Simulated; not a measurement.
# ZrO2: opening a crack plane

ZrO2, Fm-3m, a = 5.089 Å. This isn't the usual stable structure of the compound. The program: r2SCAN, PAW, 500 eV, Γ-centred 7×7×3 mesh on 9 atoms, Gaussian smearing 0.05 eV; no spin polarisation. One cut on (111) per cell of 9 atoms is opened rigidly by x, between planes of O and O that stand 1.47 Å apart; y is the energy per area (11.216 Å², 1 eV/Å² = 16.02 J/m²).

```tsv
x (Å)	y (J/m²)
0.00	0.000
0.25	?
0.50	0.822
0.75	1.253
1.00	1.564
1.50	1.925
2.00	2.089
3.00	2.197
4.50	2.219
6.00	2.220
```

Question: Fit the universal binding curve y = W[1 − (1 + x/l) e^(−x/l)] to the other rows, give the peak stress, and predict the missing value.

Answer: Least squares gives W = 2.20 J/m² and l = 0.397 Å. The stress dy/dx peaks at x = l with W/(e l) = 20.4 GPa, for rigid faces. At x = 0.25: x/l = 0.630, y = 0.290 J/m². The run gave 0.314 J/m², so the fit is 0.024 J/m² too low, within twice the rms miss on the fitted rows (0.023 J/m²).

Cost: 12 runs of about 3 core-minutes in all, on Oxide Virtual Turin-like Processor (Zen 5) (shared hosts).